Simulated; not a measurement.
YbAs:

```
CELL_PARAMETERS angstrom
0.00000 2.84900 2.84900
2.84900 0.00000 2.84900
2.84900 2.84900 0.00000
ATOMIC_POSITIONS crystal
Yb 0.00000 0.00000 0.00000
As 0.50000 0.50000 0.50000
```

Program: an electronic-structure code. Alike in all runs: potentials or basis all-electron LAPW, scalar-relativistic; spin collinear, ferromagnetic start; cell as given; k mesh 8 × 8 × 8; basis error allowed 0.001 eV/atom.

Task: Order these runs on this cell by their pressure, lowest first.
A. level PBE; cutoff (eV) 269; smearing gaussian 0.029 eV
B. level revPBE; cutoff (eV) 270; smearing fermi-dirac 0.05 eV
C. level PBEsol; cutoff (eV) 269; smearing gaussian 0.05 eV
D. level LDA; cutoff (eV) 269; smearing fermi-dirac 0.05 eV

Result: D (-2.6 GPa), C (-0.1 GPa), A (3.6 GPa), B (5.5 GPa).

Caveats: an open f shell can end in a state above the lowest; the starting moments weren't kept (some runs).

Time and hardware: 4 timed runs behind this (inputs of 2 atoms) took 27 to 68 s of wall time each, on 2 threads of Arm Neoverse V1 or Arm Neoverse V2. The hosts were shared, so the times are rough. The program was a development build.
